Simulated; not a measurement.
**TiS under changes of volume**

One of the cells (14.870 Å³/atom); the others are scaled copies at fixed shape and fractional positions:

```
Ti S
1.0
     3.26717    0.00000    0.00000
    -1.63359    2.82945    0.00000
     0.00000    0.00000    3.21706
Ti S
1 1
Direct
  0.66667 0.33333 0.00000
  0.00000 0.00000 0.50000
```

The cell comes from a database or a generator and needn't be the stable form of this composition.

| Quantity | Value |
| --- | --- |
| Program | unnamed code |
| Functional | RPBE |
| Potentials or basis | all-electron LAPW, scalar-relativistic |
| Cutoff | 225 eV (chosen from the basis error) |
| Basis error allowed | 0.002 eV/atom |
| k mesh | 9 × 9 × 8 |
| Occupations | fermi-dirac, width 0.1 eV |
| Spin | no spin polarisation |
| Hubbard terms | Ti d U = 6.2 eV |

| volume (Å³/atom) | energy over the lowest point (meV/atom) | pressure (GPa) |
| --- | --- | --- |
| 13.978 | ? | ? |
| 14.275 | 249.23 | 28.2 |
| 14.572 | 194.38 | 29.3 |
| 14.870 | 140.56 | 28.0 |
| 15.167 | 89.99 | 26.2 |
| 15.465 | 43.11 | 24.2 |
| 15.762 | 0.00 | 22.2 |

Problem. What does the run at 13.978 Å³/atom give?

Solution. Energy over the lowest point 297.81 meV/atom; pressure 26.0 GPa.

Worked out: A Birch-Murnaghan fit of order 3 (a polynomial in V^(-2/3)) to the other rows has no minimum within the range. It gives 304.87 meV/atom at 13.978 Å³/atom, against the run's 297.81, and -dE/dV = 29.9 GPa, against 26.0.

Energies are extrapolated to zero smearing.

Caveats: U is the effective U less J, on atomic orbitals that reach past the spheres; U without spin polarisation on a metal has little footing (some runs).

Cost: 7 timed runs behind this (RPBE+U single point; inputs of 2 atoms) took 14 to 86 s of wall time each (median 36 s), on one thread of Arm Neoverse V2. Launch command: `dft run input.yaml --threads 1 --pin off --max-ram 2560MiB --backend cpu --events-out ev --progress --plain --runs-dir out`. The hosts were shared with other jobs. The program was a development build.
